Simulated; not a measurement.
A first try at a charge-density difference against the sublattices of LuAl2, space group Fd-3m, using the DFT code, driven from Python.

`lual2_drho.py`
```python
# -*- coding: utf-8 -*-
"""Density of LuAl2 less that of its sublattices."""

import dft as az
import numpy as np

VECTORS = np.array([
    [0.0, 3.856165, 3.856165],
    [3.856165, 0.0, 3.856165],
    [3.856165, 3.856165, 0.0],
])
SITES = [
    ("Lu", (0.5, 0.5, 0.5)),
    ("Lu", (0.75, 0.75, 0.75)),
    ("Al", (0.125, 0.125, 0.125)),
    ("Al", (0.625, 0.125, 0.125)),
    ("Al", (0.125, 0.625, 0.125)),
    ("Al", (0.125, 0.125, 0.625)),
]


def crystal_on(cell):
    crystal = az.Crystal(lattice=az.Lattice.of(cell))
    for symbol, position in SITES:
        crystal = crystal.atom(symbol, position)
    return crystal

# one cutoff and one grid for all runs, so that the fields can be subtracted
def solve(crystal):
    return (
        crystal.calculation()
        .occupations("methfessel_paxton", width=0.05)  # fractional filling near the Fermi level
        .functional("lda")
        .scf(extra_bands=-2)
        .basis(460, grid_basis="typed")
        .kpoints(5, 5, 5)
        .density()
        .run(threads=1)
    )


whole = solve(crystal_on(VECTORS))
difference = whole.density().channels[0].density_e_per_ang3.copy()
binding = whole.report["free_energy_ev"]
for element in ["Lu", "Al"]:
    part = az.Crystal(lattice=az.Lattice.of(VECTORS))
    for symbol, position in SITES:
        if symbol == element:
            part = part.atom(symbol, position)
    alone = solve(part)
    difference -= alone.density().channels[0].density_e_per_ang3
    binding -= alone.report["free_energy_ev"]
    print(f"{element} sublattice: {alone.report['n_electrons']:g} electrons, {alone.report['n_iterations']} iterations")

voxel = abs(np.linalg.det(VECTORS)) / difference.size
print(f"energy of the crystal less its unpolarised sublattices: {binding / len(SITES):.4f} eV/atom")
print(f"net charge of the difference {difference.sum() * voxel:.5f} e, charge rearranged {0.5 * np.abs(difference).sum() * voxel:.3f} e")
print(f"extremes {difference.min():.4f} and {difference.max():.4f} e/A^3")
for (symbol, position) in SITES:
    index = tuple(int(round(p * n)) % n for p, n in zip(position, difference.shape))
    print(f"  change of the pseudo-density at the grid point nearest {symbol}: {difference[index]:+.4f} e/A^3")
profile = difference.mean(axis=(0, 1))
print("planar mean along the third vector:", np.round(profile[:: max(len(profile) // 12, 1)], 4))
```

```console
$ python lual2_drho.py
Traceback (most recent call last):
  File "lual2_drho.py", line 42, in <module>
    whole = solve(crystal_on(VECTORS))
  File "lual2_drho.py", line 38, in solve
    .run(threads=1)
     ~~~^^^^^^^^^^^
  ...
dft.RefusalError: YAML parse error: error: line 22 column 18: invalid u64
  --> <input>:22:18
   |
20 |   xc: lda
21 | scf:
22 |   n_extra_bands: -2
   |                  ^ invalid u64
23 |   occupations:
24 |     method: methfessel_paxton
   |
$ echo $?
1
```
(Library frames cut from the traceback.)

Why does it end like this?

The fault: a negative count of extra bands. The correction:

```diff
--- before
+++ after
@@ -33,3 +33,2 @@
         .functional("lda")
-        .scf(extra_bands=-2)
         .basis(460, grid_basis="typed")
```

The mended script runs so:

```console
$ python lual2_drho.py
Lu sublattice: 50 electrons, 8 iterations
Al sublattice: 12 electrons, 5 iterations
energy of the crystal less its unpolarised sublattices: -1.7199 eV/atom
net charge of the difference -0.00000 e, charge rearranged 0.753 e
extremes -0.1530 and 0.0223 e/A^3
  change of the pseudo-density at the grid point nearest Lu: -0.1530 e/A^3
  change of the pseudo-density at the grid point nearest Lu: -0.1530 e/A^3
  change of the pseudo-density at the grid point nearest Al: -0.0216 e/A^3
  change of the pseudo-density at the grid point nearest Al: -0.0216 e/A^3
  change of the pseudo-density at the grid point nearest Al: -0.0216 e/A^3
  change of the pseudo-density at the grid point nearest Al: -0.0216 e/A^3
planar mean along the third vector: [-0.0025 -0.0075 -0.0082 -0.0046  0.0021  0.0057  0.003   0.0003  0.0003
  0.0003  0.0006  0.0045  0.0052 -0.0001]
```

What to keep in mind:
- The mesh is modest for a metal, so energies can be off by several to tens of meV an atom and pressures by half a GPa or more; differences at equal mesh fare better.
- Densities and potentials on the grid are those of the valence electrons, and inside the cores they hang on the potentials used.
- This cell is a computed structure, which may not be the phase found in nature.
- Charge moved counts every rearrangement, bonding and polarisation too, and is no transfer between atoms; the bare sublattices are artificial references. Values near the nuclei depend on the potentials.
- It ran for 5 s on 1 thread of Arm Neoverse V2 (shared host), peak memory 0.42 GiB.
